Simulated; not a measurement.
## How far is PAW off for CuAu?

```
Cu Au
1.0
     2.87426    0.00000    0.00000
     0.00000    2.87426    0.00000
     0.00000    0.00000    3.61121
Cu Au
1 1
Direct
  0.50000 0.50000 0.50000
  0.00000 0.00000 0.00000
```

Atom numbers follow the list: Cu1, Au2.

Structure from Materials Project entry mp-522 (possibly hypothetical), not relaxed further. The listed cell was then made from it by scaling, straining or moving an atom.

Spin–orbit coupling is left out, though it moves levels of the heavy atoms by tenths of an eV or more.

Levels of theory: DFT, r2SCAN, PAW with the program's default frozen-core files, scalar-relativistic; DFT, r2SCAN, all-electron LAPW, scalar-relativistic.

For PAW: a Γ-centred 12×12×9 k mesh, Fermi–Dirac smearing of 0.05 eV, cutoff 500 eV, no spin polarisation; the PAW files were made with PBE, and the program remakes their frozen cores for this functional. LAPW targets a basis error of 0.5 meV/atom. The runs share mesh, smearing and spin set-up. Plane-wave (PAW) pressures include the program's estimate of the Pulay term.

Stress and pressure are positive in compression.

The change that made this cell: volume scaled by 1.025.

```json
{"quantity": "pressure (GPa)", "PAW": "-3.78", "LAPW": "-3.80"}
{"quantity": "stress xx (GPa)", "PAW": "-3.63", "LAPW": "-3.64"}
{"quantity": "stress zz (GPa)", "PAW": "-4.09", "LAPW": "-4.11"}
```

Timing: of two timed runs behind this (inputs of 2 atoms), the shorter needed 18 s of wall time and the longer 76 s, on one thread (processor not recorded). Launch command: `dft run input.yaml --threads 1 --pin off --max-ram 2048MiB --backend cpu --events-out ev --progress --plain --runs-dir out`. The program was a development build.
